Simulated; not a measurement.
## YB₂: 15 steps of 1.5 fs from 1200 K

Method: DFT, LDA, all-electron LAPW, scalar-relativistic.

Command: `dft run input.yaml --threads 2 --pin off --max-ram 6144MiB --backend cpu --events-out ev --progress --plain --runs-dir out` The run took 5.2 min on 2 threads of AMD EPYC 7R43 64-Core Processor (Zen 3) (shared host), peak memory 0.5 GiB.

```yaml
crystal:
  lattice:
    - [3.3042, 0.0, 0.0]
    - [-1.6521, 2.8615211392, 0.0]
    - [0.0, 0.0, 3.8465]
  atoms:
    - { symbol: "Y", position: [0.0, 0.0, 0.0] }
    - { symbol: B, position: [0.3333333333, 0.6666666667, 0.5] }
    - { symbol: B, position: [0.6666666667, 0.3333333333, 0.5] }
kpoints:
  mp_grid: { grid: [7, 7, 5] }
scf:
  occupations: { method: fermi_dirac, width: 0.08 }
hamiltonian:
  xc: lda
  pseudopotentials: { kind: all_electron, lapw: { basis_error: 0.001 } }
output:
  forces: true
  stress: true
md:
  timestep: 1.5
  n_steps: 15
  ensemble: nve
  temperature: 1200
  initial_velocities: maxwell_boltzmann
  seed: 259478
```

Spin polarisation is left out, and whether a magnetic state lies lower isn't shown here.

The cell comes from COD entry 1510853, which wasn't checked; take it as a given geometry.

Each frame lists Cartesian positions (Å) and forces (eV/Å). Free energies count from the first step, -93358.3857 eV.

Step 0 (t = 0.0 fs): E = 0.0 meV, T = 1200 K, conserved energy 0.0 meV

```
Y     0.0000    0.0000    0.0000     0.000   0.000   0.000
B     0.0000    1.9077    1.9232     0.000   0.000   0.000
B     1.6521    0.9538    1.9232     0.000   0.000   0.000
```

Step 1 (t = 1.5 fs): E = +8.1 meV, T = 1168 K, conserved energy -0.1 meV

```
Y    -0.0018    0.0009    0.0001     0.068  -0.034  -0.006
B     0.0078    1.9272    1.9231    -0.042  -0.321  -0.003
B     1.6586    0.9269    1.9222    -0.027   0.355   0.009
```

Step 2 (t = 3.0 fs): E = +33.1 meV, T = 1072 K, conserved energy -0.1 meV

```
Y    -0.0035    0.0018    0.0003     0.137  -0.066  -0.012
B     0.0156    1.9461    1.9230    -0.082  -0.695  -0.006
B     1.6651    0.9006    1.9211    -0.056   0.760   0.018
```

Step 3 (t = 4.5 fs): E = +74.3 meV, T = 913 K, conserved energy +0.1 meV

```
Y    -0.0052    0.0027    0.0004     0.207  -0.096  -0.018
B     0.0232    1.9636    1.9229    -0.119  -1.093  -0.008
B     1.6715    0.8759    1.9200    -0.087   1.189   0.026
```

Step 4 (t = 6.0 fs): E = +127.7 meV, T = 709 K, conserved energy +0.5 meV

```
Y    -0.0068    0.0035    0.0006     0.275  -0.124  -0.025
B     0.0306    1.9789    1.9228    -0.155  -1.499  -0.009
B     1.6777    0.8536    1.9190    -0.120   1.623   0.034
```

Step 5 (t = 7.5 fs): E = +185.7 meV, T = 487 K, conserved energy +1.1 meV

```
Y    -0.0084    0.0044    0.0007     0.341  -0.151  -0.031
B     0.0376    1.9911    1.9226    -0.188  -1.867  -0.010
B     1.6837    0.8345    1.9181    -0.153   2.017   0.041
```

Step 6 (t = 9.0 fs): E = +238.6 meV, T = 285 K, conserved energy +1.7 meV

```
Y    -0.0099    0.0052    0.0008     0.403  -0.176  -0.037
B     0.0443    1.9997    1.9224    -0.219  -2.163  -0.010
B     1.6893    0.8195    1.9173    -0.185   2.339   0.047
```

Step 7 (t = 10.5 fs): E = +276.6 meV, T = 140 K, conserved energy +2.2 meV

```
Y    -0.0113    0.0059    0.0009     0.461  -0.200  -0.043
B     0.0505    2.0039    1.9222    -0.247  -2.353  -0.010
B     1.6946    0.8091    1.9165    -0.215   2.552   0.052
```

Step 8 (t = 12.0 fs): E = +292.2 meV, T = 80 K, conserved energy +2.4 meV

```
Y    -0.0126    0.0066    0.0010     0.514  -0.222  -0.048
B     0.0563    2.0033    1.9220    -0.273  -2.409  -0.009
B     1.6995    0.8039    1.9159    -0.241   2.631   0.057
```

Step 9 (t = 13.5 fs): E = +282.7 meV, T = 116 K, conserved energy +2.2 meV

```
Y    -0.0138    0.0072    0.0011     0.561  -0.244  -0.052
B     0.0614    1.9980    1.9218    -0.298  -2.320  -0.009
B     1.7039    0.8040    1.9154    -0.262   2.564   0.061
```

Step 10 (t = 15.0 fs): E = +250.9 meV, T = 237 K, conserved energy +1.7 meV

```
Y    -0.0148    0.0078    0.0012     0.599  -0.264  -0.056
B     0.0660    1.9879    1.9215    -0.321  -2.099  -0.009
B     1.7077    0.8092    1.9150    -0.278   2.364   0.064
```

Step 11 (t = 16.5 fs): E = +204.2 meV, T = 415 K, conserved energy +1.1 meV

```
Y    -0.0157    0.0083    0.0013     0.631  -0.284  -0.058
B     0.0700    1.9737    1.9213    -0.342  -1.774  -0.008
B     1.7110    0.8192    1.9147    -0.289   2.058   0.067
```

Step 12 (t = 18.0 fs): E = +152.4 meV, T = 614 K, conserved energy +0.5 meV

```
Y    -0.0164    0.0088    0.0013     0.655  -0.302  -0.060
B     0.0732    1.9559    1.9210    -0.361  -1.379  -0.008
B     1.7137    0.8333    1.9145    -0.294   1.682   0.068
```

Step 13 (t = 19.5 fs): E = +104.8 meV, T = 796 K, conserved energy +0.1 meV

```
Y    -0.0170    0.0092    0.0014     0.670  -0.321  -0.061
B     0.0758    1.9353    1.9207    -0.376  -0.951  -0.007
B     1.7158    0.8508    1.9145    -0.295   1.272   0.067
```

Step 14 (t = 21.0 fs): E = +68.3 meV, T = 936 K, conserved energy -0.1 meV

```
Y    -0.0174    0.0095    0.0014     0.677  -0.338  -0.060
B     0.0775    1.9128    1.9204    -0.387  -0.531  -0.005
B     1.7173    0.8709    1.9147    -0.289   0.868   0.065
```

Step 15 (t = 22.5 fs): E = +46.9 meV, T = 1019 K, conserved energy 0.0 meV

```
Y    -0.0176    0.0097    0.0014     0.677  -0.355  -0.060
B     0.0785    1.8892    1.9200    -0.393  -0.129  -0.001
B     1.7183    0.8926    1.9149    -0.283   0.484   0.061
```

Problem. What is the mean temperature over the last 8 frames?

Solution. 527 K; so short a run of so small a cell isn't equilibrated.
